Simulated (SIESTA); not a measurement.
# P2W (C2/m) in SIESTA: notebook, part 2 of 2

SIESTA 5.4.2. Earlier steps stand in the parts before.

## Step 3: Single point, LDA, 13.72 Å³/atom

File P2W.fdf:

```
SystemName                      P2W
SystemLabel                     P2W
NumberOfSpecies                 2
NumberOfAtoms                   6
%block ChemicalSpeciesLabel
  1  74 W
  2  15 P
%endblock ChemicalSpeciesLabel

LatticeConstant                 1.0 Ang
%block LatticeVectors
     4.1632409620    -1.5516643962     0.0000000000
     4.1632409620     1.5516643962     0.0000000000
    -3.5865982969     0.0000000000     6.3737673084
%endblock LatticeVectors
AtomicCoordinatesFormat         Fractional
%block AtomicCoordinatesAndAtomicSpecies
     0.1582000000     0.1582000000     0.7065000000  1  W
     0.8418000000     0.8418000000     0.2935000000  1  W
     0.4012000000     0.4012000000     0.6032000000  2  P
     0.5988000000     0.5988000000     0.3968000000  2  P
     0.8620000000     0.8620000000     0.9759000000  2  P
     0.1380000000     0.1380000000     0.0241000000  2  P
%endblock AtomicCoordinatesAndAtomicSpecies

%block kgrid.MonkhorstPack
    7   0   0  0.0
    0   7   0  0.0
    0   0   3  0.0
%endblock kgrid.MonkhorstPack
XC.Functional                   LDA
XC.Authors                      PW92
PAO.BasisSize                   DZP
PAO.EnergyShift                 0.003 Ry
Mesh.Cutoff                     800 Ry
OccupationFunction              FD
ElectronicTemperature           0.05 eV
MaxSCFIterations                120
SCF.MustConverge                false
SCF.Mixer.Method                Pulay
SCF.Mixer.Weight                0.25
SCF.Mixer.History               8
SCF.DM.Tolerance                5.0e-05
SCF.H.Tolerance                 1.0e-03 eV
WriteForces                     true
Charge.Mulliken                 end
%block PAO.Basis
  W 5
  n=5 0 2
    3.045 0.000
  n=6 0 2
    7.565 0.000
  n=5 1 2
    3.655 0.000
  n=6 1 1
    7.565
  n=5 2 2
    6.615 0.000
%endblock PAO.Basis
```

Potentials or basis: PseudoDojo 0.4 standard (LDA files), DZP (energy shift 0.003 Ry; two zetas on semicore shells).

Command:

```bash
$ siesta P2W.fdf > P2W.out 2>&1
```

Run time: 3 min. Hardware: 1 thread of Arm Neoverse V2, shared host; peak memory 0.73 GiB.

It converged, with:

- Free energy: -4890.2829 eV
- Pressure: 11.1 GPa
- Largest force: 0.538 eV/Å
- Band gap on the k mesh: none (metal or under the smearing width)

Caveat: short orbitals over semicore shells can move pressures by several GPa; the basis of atomic orbitals isn't converged, which shifts pressures, moduli and gaps.

## Step 4: Single point, LDA, 14.02 Å³/atom

P2W.fdf: that of step 3 with these lines changed.

```diff
@@ -11,5 +11,5 @@
 %block LatticeVectors
-     4.1632409620    -1.5516643962     0.0000000000
-     4.1632409620     1.5516643962     0.0000000000
-    -3.5865982969     0.0000000000     6.3737673084
+     4.1925605264    -1.5625919703     0.0000000000
+     4.1925605264     1.5625919703     0.0000000000
+    -3.6118568636     0.0000000000     6.4186544726
 %endblock LatticeVectors
```

Command:

```bash
$ siesta < P2W.fdf > P2W.out 2>&1
```

Run time: 2.8 min. Hardware: 1 thread of Arm Neoverse V2, shared host; peak memory 0.72 GiB.

Results (log left out):

```yaml
Free_energy: -4890.3741 eV
Pressure: 5.7 GPa
Largest_force: 0.399 eV/Å
Band_gap_on_the_k_mesh: none (metal or under the smearing width)
```

Caveat: short orbitals over semicore shells can move pressures by several GPa; the basis of atomic orbitals isn't converged, which shifts pressures, moduli and gaps.

## Step 5: Single point, LDA, 14.31 Å³/atom

P2W.fdf: that of step 4 with these lines changed.

```diff
@@ -11,5 +11,5 @@
 %block LatticeVectors
-     4.1925605264    -1.5625919703     0.0000000000
-     4.1925605264     1.5625919703     0.0000000000
-    -3.6118568636     0.0000000000     6.4186544726
+     4.2214756506    -1.5733688072     0.0000000000
+     4.2214756506     1.5733688072     0.0000000000
+    -3.6367670084     0.0000000000     6.4629224541
 %endblock LatticeVectors
```

Command:

```bash
$ siesta P2W.fdf > P2W.out 2>&1
```

It took 2.8 min on 1 thread of Arm Neoverse V2, shared host; peak memory 0.71 GiB.

The run converged. Its results:

```
Free energy            : -4890.4091 eV
Pressure               : 0.8 GPa
Largest force          : 0.274 eV/Å
Band gap on the k mesh : none (metal or under the smearing width)
```

Caveat: short orbitals over semicore shells can move pressures by several GPa; the basis of atomic orbitals isn't converged, which shifts pressures, moduli and gaps.

## Step 6: Single point, LDA, 14.60 Å³/atom

P2W.fdf: that of step 5 with these lines changed.

```diff
@@ -11,5 +11,5 @@
 %block LatticeVectors
-     4.2214756506    -1.5733688072     0.0000000000
-     4.2214756506     1.5733688072     0.0000000000
-    -3.6367670084     0.0000000000     6.4629224541
+     4.2500000000    -1.5840000000     0.0000000000
+     4.2500000000     1.5840000000     0.0000000000
+    -3.6613405039     0.0000000000     6.5065921737
 %endblock LatticeVectors
```

Potentials or basis: PseudoDojo 0.4 standard (LDA files), DZP (energy shift 0.003 Ry; two zetas on semicore shells).

Command:

```bash
$ siesta P2W.fdf > P2W.out 2>&1
```

It took 2.7 min on 1 thread of Arm Neoverse V2, shared host; peak memory 0.7 GiB.

The run converged. Its results:

| Quantity | Value |
| --- | --- |
| Free energy | -4890.3939 eV |
| Pressure | -3.5 GPa |
| Largest force | 0.210 eV/Å |
| Band gap on the k mesh | none (metal or under the smearing width) |

Caveat: short orbitals over semicore shells can move pressures by several GPa; the basis of atomic orbitals isn't converged, which shifts pressures, moduli and gaps.

## Step 7: Single point, LDA, 14.89 Å³/atom

P2W.fdf: that of step 6 with these lines changed.

```diff
@@ -11,5 +11,5 @@
 %block LatticeVectors
-     4.2500000000    -1.5840000000     0.0000000000
-     4.2500000000     1.5840000000     0.0000000000
-    -3.6613405039     0.0000000000     6.5065921737
+     4.2781465156    -1.5944903719     0.0000000000
+     4.2781465156     1.5944903719     0.0000000000
+    -3.6855884987     0.0000000000     6.5496834439
 %endblock LatticeVectors
```

Command:

```bash
$ siesta < P2W.fdf > P2W.out 2>&1
```

Wall time 2.6 min (1 thread of Arm Neoverse V2, shared host); peak memory 0.69 GiB.

It converged, with:

- Free energy: -4890.3335 eV
- Pressure: -7.4 GPa
- Largest force: 0.219 eV/Å
- Band gap on the k mesh: none (metal or under the smearing width)

Caveat: short orbitals over semicore shells can move pressures by several GPa; the basis of atomic orbitals isn't converged, which shifts pressures, moduli and gaps.

## Step 8: Single point, LDA, 15.18 Å³/atom

P2W.fdf: that of step 7 with these lines changed.

```diff
@@ -11,5 +11,5 @@
 %block LatticeVectors
-     4.2781465156    -1.5944903719     0.0000000000
-     4.2781465156     1.5944903719     0.0000000000
-    -3.6855884987     0.0000000000     6.5496834439
+     4.3059274662    -1.6048444957     0.0000000000
+     4.3059274662     1.6048444957     0.0000000000
+    -3.7095215621     0.0000000000     6.5922150476
 %endblock LatticeVectors
```

Command:

```bash
$ siesta < P2W.fdf > P2W.out 2>&1
```

It took 2.4 min on 1 thread of Arm Neoverse V2, shared host; peak memory 0.66 GiB.

It converged, with:

| Quantity | Value |
| --- | --- |
| Free energy | -4890.2329 eV |
| Pressure | -10.9 GPa |
| Largest force | 0.252 eV/Å |
| Band gap on the k mesh | none (metal or under the smearing width) |

Caveat: short orbitals over semicore shells can move pressures by several GPa; the basis of atomic orbitals isn't converged, which shifts pressures, moduli and gaps.

## Step 9: Single point, LDA, 15.48 Å³/atom

P2W.fdf: that of step 8 with these lines changed.

```diff
@@ -11,5 +11,5 @@
 %block LatticeVectors
-     4.3059274662    -1.6048444957     0.0000000000
-     4.3059274662     1.6048444957     0.0000000000
-    -3.7095215621     0.0000000000     6.5922150476
+     4.3333544953    -1.6150667107     0.0000000000
+     4.3333544953     1.6150667107     0.0000000000
+    -3.7331497250     0.0000000000     6.6342048106
 %endblock LatticeVectors
```

Potentials or basis: PseudoDojo 0.4 standard (LDA files), DZP (energy shift 0.003 Ry; two zetas on semicore shells).

Command:

```bash
$ siesta < P2W.fdf > P2W.out 2>&1
```

Run time: 3 min. Hardware: 1 thread of Arm Neoverse V2, shared host; peak memory 0.8 GiB.

Results (log left out):

```
Free energy            : -4890.0961 eV
Pressure               : -14.0 GPa
Largest force          : 0.295 eV/Å
Band gap on the k mesh : none (metal or under the smearing width)
```

Caveat: short orbitals over semicore shells can move pressures by several GPa; the basis of atomic orbitals isn't converged, which shifts pressures, moduli and gaps.

## Step 10: Equation of state, LDA

No new run: the results of the series are fitted here.

What came out:

- Equilibrium volume: 14.36 Å³/atom
- Bulk modulus at fixed shape and positions: 221 GPa
- Pressure derivative of the bulk modulus: 4.4

Energy against volume, from the lowest point:
```tsv
volume (Å³/atom)	energy (meV/atom)
13.725	21.02
14.017	5.83
14.309	0.00
14.601	2.54
14.893	12.59
15.185	29.36
15.477	52.16
```

Caveat: short orbitals over semicore shells can move pressures by several GPa; the cell was scaled at fixed shape and fractional positions, which overstates the stiffness of a crystal with free parameters, most of all of layers and chains; the basis of atomic orbitals isn't converged, which shifts pressures, moduli and gaps. The run has no spin-orbit coupling, so splittings on W are missing.
